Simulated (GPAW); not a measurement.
# AlSn12Cl3 in GPAW: further runs

Runs on AlSn12Cl3. Level: PBEsol+D4. Tasks: single point.

All numbers are computed with GPAW 26.7.0; they aren't measurements. Logs are shortened: lines on timing, memory, paths and dates and some standing lists are left out, and cuts for length are marked. The log counts tension as positive stress, the text compression.

## Step 1: The cell of the first run

The cell holds a slab with vacuum, 16 atoms: a = 9.180 Å, b = 6.491 Å, c = 22.590 Å, α = 90.00°, β = 90.00°, γ = 90.00°.

## Step 2: Single point, PBEsol+D4

Input file run.py:

```python
import numpy as np
from ase.calculators.mixing import SumCalculator
from ase.dft.bandgap import bandgap
from ase.io import read, write
from dftd4.ase import DFTD4
from gpaw import GPAW, PW, setup_paths

setup_paths.insert(0, '.')

atoms = read('POSCAR')
atoms.pbc = (True, True, False)

calc = GPAW(mode=PW(450),
            xc='PBEsol',
            kpts={'size': (3, 4, 1), 'gamma': True},
            occupations={'name': 'fermi-dirac', 'width': 0.05},
            nbands=140,
            convergence={'density': 1e-05, 'energy': 1e-05},
            maxiter=150,
            poissonsolver={'dipolelayer': 'xy'},
            txt='gpaw.txt')
atoms.calc = SumCalculator([calc, DFTD4(method='pbesol')])
energy = atoms.get_potential_energy()
forces = atoms.get_forces()
calc.write('gs.gpw')
write('result.traj', atoms)
print(f'Energy: {energy:.6f} eV')
print('Forces (eV/A):')
print(forces.round(4))
print('Fermi level:', round(calc.get_fermi_level(), 4), 'eV')
print(f'Gap: {bandgap(calc)[0]:.4f} eV, direct: {bandgap(calc, direct=True)[0]:.4f} eV')

v = calc.get_electrostatic_potential().mean(axis=(0, 1))
z = np.arange(len(v)) * atoms.cell[2, 2] / len(v)
ef = calc.get_fermi_level()
np.savetxt('planar.dat', np.c_[z, v], fmt='%.4f')
below, above = np.interp([1.5, atoms.cell[2, 2] - 1.5], z, v) - ef
print(f'Work functions: bottom {below:.4f} eV, top {above:.4f} eV')
print('Dipole moment:', *calc.get_dipole_moment().round(5), 'e A')
```

Input file POSCAR:

```
AlSn12Cl3
1.0
    9.1799430761      0.0000000000      0.0000000000
    0.0000000000      6.4912000000      0.0000000000
    0.0000000000      0.0000000000     22.5899715380
Sn Al Cl
12 1 3
Direct
    0.2500000000      0.0000000000      0.3293496845
    0.7500000000      0.0000000000      0.3293496845
    0.5000000000      0.2500000000      0.3293496845
    0.0000000000      0.2500000000      0.3293496845
    0.5000000000      0.5000000000      0.4309428081
    0.0000000000      0.5000000000      0.4309428081
    0.7500000000      0.7500000000      0.4309428081
    0.2500000000      0.7500000000      0.4309428081
    0.7500000000      0.0000000000      0.5325359316
    0.2500000000      0.0000000000      0.5325359316
    0.0000000000      0.2500000000      0.5325359316
    0.5000000000      0.2500000000      0.5325359316
    0.7500000000      0.2500000000      0.6706503155
    0.7169294599      0.5654431967      0.6706503155
    0.9597032227      0.1327838863      0.6706503155
    0.5733673174      0.0517729170      0.6706503155
```

Potentials or basis: PAW data sets generated in the run's folder for this functional, pw.

Started as:

```console
$ gpaw-setup -f PBEsol Al Cl Sn
$ OMP_NUM_THREADS=1 python run.py
```

gpaw.txt:

```text
__  _  _
 | _ |_)|_||  |
 |__||  | ||/\| - 26.7.0

Input parameters:
  mode=PW(ecut=450.00000000000006),
  convergence={'density': 1e-05, 'energy': 1e-05},
  kpts=MonkhorstPack(size=(3, 4, 1), gamma=True),
  maxiter=150,
  nbands=140,
  occupations=Occupations(name='fermi-dirac', width=0.05),
  poissonsolver=PoissonSolver(dipolelayer='xy'),
  xc=XC(name='PBEsol')

Diagonalizing LCAO Hamiltonian
Converting LCAO to pw mode
     .----------------------.
    /|                      |
   / |                      |
  /  |                      |
 *   |                      |
 |   |                      |
 |   |                      |
 |   |                      |
 |   |                      |
 |   |                      |
 |   |                      |
 |   |              Cl      |
 |   |             Al       |
 |   |        Cl        Cl  |
 |   |                      |
 |   |                      |
 |Sn |       Sn             |
 |   | Sn Sn      Sn Sn     |
 | Sn|        Sn            |
 |   |                      |
 |   |                      |
 |   |                      |
 |Sn |       Sn             |
 |   | Sn         Sn        |
 |   |                      |
 |   |                      |
 |   |                      |
 |   |                      |
 |   .----------------------.
 |  /                      /
 | /                      /
 |/                      /
 *----------------------*

Atoms  # Å, Bohr magnetons
|    | symbol |        x |        y |         z |    initial magnetic moments |
|----|--------|----------|----------|-----------|-----------------------------|
|  0 |     Sn | 2.294986 | 0.000000 |  7.440000 | ( 0.0000,  0.0000,  0.0000) |
|  1 |     Sn | 6.884957 | 0.000000 |  7.440000 | ( 0.0000,  0.0000,  0.0000) |
|  2 |     Sn | 4.589972 | 1.622800 |  7.440000 | ( 0.0000,  0.0000,  0.0000) |
|  3 |     Sn | 0.000000 | 1.622800 |  7.440000 | ( 0.0000,  0.0000,  0.0000) |
|  4 |     Sn | 4.589972 | 3.245600 |  9.734986 | ( 0.0000,  0.0000,  0.0000) |
|  5 |     Sn | 0.000000 | 3.245600 |  9.734986 | ( 0.0000,  0.0000,  0.0000) |
[... 8 lines left out ...]
| 14 |     Cl | 8.810021 | 0.861927 | 15.149972 | ( 0.0000,  0.0000,  0.0000) |
| 15 |     Cl | 5.263479 | 0.336068 | 15.149972 | ( 0.0000,  0.0000,  0.0000) |

Unit cell  # Å
| periodic |        x |        y |         z |   lengths |    angles |
|----------|----------|----------|-----------|-----------|-----------|
|      yes | 9.179943 | 0.000000 |  0.000000 |  9.179943 | 90.000000 |
|      yes | 0.000000 | 6.491200 |  0.000000 |  6.491200 | 90.000000 |
|       no | 0.000000 | 0.000000 | 22.589972 | 22.589972 | 90.000000 |

Number of symmetries: 1
Symmetry operations  # r_c * U_cc + t_c -> r_c
|   | kind |            matrix            |
|---|------|------------------------------|
| 0 |  E   |  1, 0, 0,  0, 1, 0,  0, 0, 1 |

BZ-sampling:
  Number of BZ points: 12
  Number of IBZ points: 7

  Monkhorst-Pack size: [3, 4, 1]
  Monkhorst-Pack shift: [0.0, 0.125, 0.0]

K-points  # in reciprocal-cell coordinates
|   |                                coordinates |     weight |
|---|--------------------------------------------|------------|
| 0 | (  0.00000000,   0.00000000,   0.00000000) | 0.08333333 |
| 1 | (  0.00000000,   0.25000000,   0.00000000) | 0.16666667 |
| 2 | (  0.00000000,   0.50000000,   0.00000000) | 0.08333333 |
| 3 | (  0.33333333,  -0.25000000,   0.00000000) | 0.16666667 |
| 4 | (  0.33333333,   0.00000000,   0.00000000) | 0.16666667 |
| 5 | (  0.33333333,   0.25000000,   0.00000000) | 0.16666667 |
| 6 | (  0.33333333,   0.50000000,   0.00000000) | 0.16666667 |

Plane wave coefficients: 29263
Cutoff: 450.00000000000006 eV

Spin-components: 1 (collinear spins)
Bands:           140
Projectors:      92
Spin-degeneracy: 2
Datatype:        complex128

Parallelization:
  kpt:    1
  domain: 1
  band:   1

Density:
  Valence electrons: 192.0
  Components: 1
  Grid points: [ 45  32 112]
  Charge: 0.0  # |e|

Potential:
  Grid points: [ 45  32 112]

species:
  Sn:
    name:    Tin
    Z:       50.0
    valence: 14
    core:    36
    charge:  0.0  # [|e|]
    compensation charges:
      type: gauss
      rc: 0.38  # [Å]
      lmax: 2
    cutoffs:
      filter: 2.23  # [Å]
      core: 2.35  # [Å]
    projectors
    | kind |    occ | energy [eV] | rcut [Å] |
    |------|--------|-------------|----------|
    |   5s |  2.000 |     -10.584 |    1.201 |
    |   5p |  2.000 |      -3.711 |    1.270 |
    |   4d | 10.000 |     -25.798 |    1.185 |
    |    s |        |      16.628 |    1.201 |
    |    p |        |      23.501 |    1.270 |
    |    d |        |       1.413 |    1.185 |

    Using partial waves for Sn as LCAO basis

  Al:
    name:    Aluminium
    Z:       13.0
    valence: 3
    core:    10
    charge:  0.0  # [|e|]
    compensation charges:
      type: gauss
      rc: 0.34  # [Å]
      lmax: 2
    cutoffs:
      filter: 1.91  # [Å]
      core: 2.36  # [Å]
    projectors
    | kind |    occ | energy [eV] | rcut [Å] |
    |------|--------|-------------|----------|
    |   3s |  2.000 |      -7.715 |    1.085 |
    |   3p |  1.000 |      -2.689 |    1.085 |
    |    s |        |      19.497 |    1.085 |
    |    p |        |      24.522 |    1.085 |
    |    d |        |       0.000 |    1.085 |

    Using partial waves for Al as LCAO basis

  Cl:
    name:    Chlorine
    Z:       17.0
    valence: 7
    core:    10
    charge:  0.0  # [|e|]
    compensation charges:
      type: gauss
      rc: 0.25  # [Å]
      lmax: 2
    cutoffs:
      filter: 1.40  # [Å]
      core: 1.49  # [Å]
    projectors
    | kind |    occ | energy [eV] | rcut [Å] |
    |------|--------|-------------|----------|
    |   3s |  2.000 |     -20.615 |    0.794 |
    |   3p |  5.000 |      -8.561 |    0.794 |
    |    s |        |       6.597 |    0.794 |
    |    p |        |      18.651 |    0.794 |
    |    d |        |       0.000 |    0.794 |

    Using partial waves for Cl as LCAO basis

Reference energy: -2059429.280441  # eV

eigensolver:
  PPCG
  Converge bands: occupied
  niter=2

density mixing:
  MSR1-Mixer
  Pratt-step length: 0.05
  Maximum mixing coefficient: 0.75
  Old densities: 10
  SVD Regularization: 0.005
  Good broyden scale: 1.0
  Trust region scale: 1.0
  Backstep threshold: 4.0
  History deletion threshold: 6.0
  Fourier metric: weight=20.0, sigma=0.015

occupation numbers:
  Fermi-Dirac:
    width: 0.0500  # eV

<gpaw.new.pw.poisson.DipoleLayerPWPoissonSolver object>
xc functional:
  name: PBEsol with 2 nearest neighbor stencil

convergence criteria:
- Maximum integral of absolute [dens]ity change: 1e-05 electrons / valence electron
- Maximum [total energy] change in last 3 cyles: 1e-05 eV / valence electron
- Maximum integral of absolute [eigenst]ate change: 4e-08 eV^2 / valence electron
maximum number of iterations: 150

SCF iterations
|iter     | |      energy | eigst |  dens |
|---------|-|-------------|-------|-------|
|iter:   1| |  -62.969109 | +0.12 |       |
|iter:   2| |  -62.821888 | -1.34 | -1.37 |
|iter:   3| |  -62.679352 | -2.33 | -1.42 |
|iter:   4| |  -62.886960 | -2.10 | -1.46 |
|iter:   5| |  -61.884674 | -2.40 | -1.51 |
|iter:   6| |  -61.828508 | -2.97 | -1.97 |
|iter:   7| |  -61.837974 | -3.52 | -2.37 |
|iter:   8| |  -61.825501 | -3.86 | -2.46 |
|iter:   9| |  -61.825004 | -4.53 | -2.90 |
|iter:  10| |  -61.824808c| -5.03 | -3.20 |
|iter:  11| |  -61.824730c| -5.44 | -3.42 |
|iter:  12| |  -61.824722c| -5.90 | -3.69 |
|iter:  13| |  -61.824714c| -6.31 | -3.98 |
|iter:  14| |  -61.824720c| -6.71 | -4.33 |
|iter:  15| |  -61.824719c| -7.06 | -4.62 |
|iter:  16| |  -61.824720c| -7.47c| -5.11c|

Converged in 16 steps
Energy contributions relative to reference atoms: (reference = -2059429.280441)

Energy contributions:
  Kinetic:          70.076942
  Coulomb:         -69.127815
  Zero:              0.494334
  External:          0.000000
  Xc:              -63.218432
  Entropy:          -0.099498
  Spinorbit:         0.000000
  ----------------------------
  Free energy:     -61.874468
  Extrapolated:    -61.824720

dipole moment: (-75.918172, -106.796590, 0.050591)  # |e|*Ang

Fermi level: -0.975
Eigenvalues  # (at kpt = [0.000, 0.000, 0.000])
| band index |      eig [eV] | occ [0-2] |
|------------|---------------|-----------|
|          0 |       -22.499 |     2.000 |
|        ... |               |           |
|         88 |        -2.942 |     2.000 |
|         89 |        -2.862 |     2.000 |
|         90 |        -2.831 |     2.000 |
|         91 |        -1.859 |     2.000 |
|         92 |        -1.648 |     2.000 |
|         93 |        -1.617 |     2.000 |
[... 8 lines left out ...]
|        102 |         0.836 |     0.000 |
|        103 |         0.939 |     0.000 |
|        ... |               |           |
|        139 |         5.903 |     0.000 |

No gap
No difference between direct/indirect transitions
vacuum-level: 3.250  # V
Workfunctions: 4.148, 4.301 eV (top, bottom)

Forces  # eV/Ang
|        x |        y |        z |
|----------|----------|----------|
|  0.00942 |  0.15499 | -0.01110 |  # Sn   0
| -0.00914 |  0.14460 |  0.00373 |  # Sn   1
| -0.00878 | -0.14247 | -0.00510 |  # Sn   2
|  0.00868 | -0.12612 |  0.02416 |  # Sn   3
|  0.00143 | -0.05703 | -0.02326 |  # Sn   4
| -0.00739 | -0.02306 | -0.05903 |  # Sn   5
[... 8 lines left out ...]
|  0.49691 | -0.20293 |  0.53185 |  # Cl  14
| -0.41132 | -0.26058 |  0.51871 |  # Cl  15

# Writing to gs.gpw (mode='')
```

Run time: 23 min. Hardware: 1 thread of Intel Xeon Platinum 8259CL at 2.50GHz (Skylake/Cascade Lake), shared host; peak memory 1.1 GiB.

What came out:

```
Free energy                     : -63.8900 eV
Largest force                   : 0.748 eV/Å
Band gap on the k mesh          : none (metal or under the smearing width)
Dispersion energy per atom      : -0.126 eV
Dipole across the slab          : 0.05 e·Å
Work function of the upper face : 4.15 eV
Work function of the lower face : 4.30 eV
```

Forces on the atoms (eV/Å):
```
Sn   0.009  0.151  0.025
Sn  -0.009  0.141  0.041
Sn  -0.008 -0.139  0.031
Sn   0.008 -0.122  0.061
Sn   0.004 -0.053 -0.012
Sn  -0.010 -0.017 -0.051
Sn   0.004  0.060 -0.025
Sn   0.000  0.107 -0.001
Sn  -0.024  0.048 -0.228
Sn   0.029  0.046  0.057
Sn   0.031 -0.065 -0.236
Sn  -0.019 -0.047 -0.138
Al  -0.106  0.195 -0.635
Cl   0.007  0.167  0.096
Cl   0.493 -0.209  0.522
Cl  -0.410 -0.264  0.498
```

Levels at points of the mesh, in eV from the Fermi level:
```tsv
k point	band 93	band 94	band 95	band 96	band 97	band 98	band 99	band 100
(0.00, 0.00, 0.00)	-0.67	-0.64	-0.43	-0.03	0.20	0.26	0.37	1.09
(0.00, 0.50, 0.00)	-0.83	-0.81	-0.69	-0.29	-0.27	0.33	0.37	0.44
```

## Step 3: Single point, PBEsol+D4

run.py is that of step 2.

Input file POSCAR:

```
AlSn12Cl3
1.0
    9.1799430761      0.0000000000      0.0000000000
    0.0000000000      6.4912000000      0.0000000000
    0.0000000000      0.0000000000     22.5899715380
Sn Al Cl
12 1 3
Direct
    0.2500000000      0.0000000000      0.2740153961
    0.7500000000      0.0000000000      0.2740153961
    0.5000000000      0.2500000000      0.2740153961
    0.0000000000      0.2500000000      0.2740153961
    0.5000000000      0.5000000000      0.3756085197
    0.0000000000      0.5000000000      0.3756085197
    0.7500000000      0.7500000000      0.3756085197
    0.2500000000      0.7500000000      0.3756085197
    0.7500000000      0.0000000000      0.4772016432
    0.2500000000      0.0000000000      0.4772016432
    0.0000000000      0.2500000000      0.4772016432
    0.5000000000      0.2500000000      0.4772016432
    0.7500000000      0.2500000000      0.7259846039
    0.7169294599      0.5654431967      0.7259846039
    0.9597032227      0.1327838863      0.7259846039
    0.5733673174      0.0517729170      0.7259846039
```

Potentials or basis: PAW data sets generated in the run's folder for this functional, pw.

Started as:

```console
$ gpaw-setup -f PBEsol Al Cl Sn
$ OMP_NUM_THREADS=1 python run.py
```

It took 22 min on 1 thread of Intel Xeon Platinum 8259CL at 2.50GHz (Skylake/Cascade Lake), shared host; peak memory 1.1 GiB.

It converged, with:

```
Free energy                     : -63.6521 eV
Largest force                   : 0.155 eV/Å
Band gap on the k mesh          : none (metal or under the smearing width)
Dispersion energy per atom      : -0.113 eV
Dipole across the slab          : -0.01 e·Å
Work function of the upper face : 4.37 eV
Work function of the lower face : 4.33 eV
```

Forces on the atoms (eV/Å):
```
Sn   0.000  0.151  0.023
Sn   0.000  0.154  0.020
Sn   0.004 -0.152  0.020
Sn  -0.003 -0.152  0.020
Sn   0.000 -0.106  0.002
Sn   0.000 -0.106  0.002
Sn   0.000  0.106  0.002
Sn   0.000  0.104  0.001
Sn   0.000  0.153  0.003
Sn   0.000  0.153 -0.012
Sn  -0.007 -0.152 -0.001
Sn   0.008 -0.152 -0.001
Al   0.013  0.022 -0.032
Cl   0.002  0.050 -0.011
Cl   0.114 -0.057 -0.015
Cl  -0.129 -0.015 -0.015
```

Levels at points of the mesh, in eV from the Fermi level:
```
           k point  band 93  band 94  band 95  band 96  band 97  band 98  band 99  band 100
(0.00, 0.00, 0.00)    -0.64    -0.64    -0.46     0.00     0.25     0.25     0.40      1.28
(0.00, 0.50, 0.00)    -0.78    -0.78    -0.72    -0.25    -0.25     0.38     0.40      0.40
```

[end of part 1 of 2]
